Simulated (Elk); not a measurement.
InPd, DFT, PBE, all-electron APW+lo, core hole, Dirac cores, scalar-relativistic bands (Elk 11.2.3 with local patches), on 1 thread of Intel(R) Xeon(R) Platinum 8488C (Sapphire Rapids) (shared host).

Command: `OMP_NUM_THREADS=1 elk`

```
tasks
  0

xctype
  20

rgkmax
  7.0

gmaxvr
  12.0

lmaxapw
  8

lmaxo
  6

lmaxi
  3

nrmtscf
  1.5

nempty
  5

epspot
  1e-06

epsengy
  1e-05

maxscl
  120

lradstp
  4

swidth
  0.003

sppath
  './'

avec
  0.00000000000 6.18296614553 6.18296614553
  6.18296614553 0.00000000000 6.18296614553
  6.18296614553 6.18296614553 0.00000000000

atoms
  3
  'In.in'
  2
  0.000000000000 0.000000000000 0.000000000000   0.000 0.000 0.000
  0.500000000000 0.500000000000 0.500000000000   0.000 0.000 0.000
  'Pd_h1.in'
  1
  0.250000000000 0.250000000000 0.250000000000   0.000 0.000 0.000
  'Pd.in'
  1
  0.750000000000 0.750000000000 0.750000000000   0.000 0.000 0.000

ngridk
  7 7 7
```

Pd_h1.in (head):

```
 'Pd_h1'    : spsymb
  -46.0000    : spzn
  0.294884E-06    2.5400    40.2224    500    : rminsp, rmt, rmaxsp, nrmt
  15    : nstsp
   1   0   1   2.00000  T    : nsp, lsp, ksp, occsp, spcore
   2   0   1   2.00000  T
   2   1   1   2.00000  T
   2   1   2   4.00000  T
   3   0   1   2.00000  T
   3   1   1   2.00000  T
   3   1   2   4.00000  T
   3   2   2   4.00000  T
   3   2   3   5.50000  T
   4   0   1   2.00000  F
   4   1   1   2.00000  F
   4   1   2   4.00000  F
   4   2   2   4.00000  F
   4   2   3   6.00000  F
   5   0   1   0.50000  F
```

Sphere radii: In 2.54, Pd_h1 2.54, Pd 2.54 bohr.

Question: How large is the problem that the program sets up?

Answer: 20 irreducible k-points, 239 basis functions at the first k-point.

Question: About how long does it take, and how much memory?

Answer: 18 s of wall time for 19 SCF iterations, with a peak of 0.08 GiB. Times on shared machines scatter by tens of per cent.
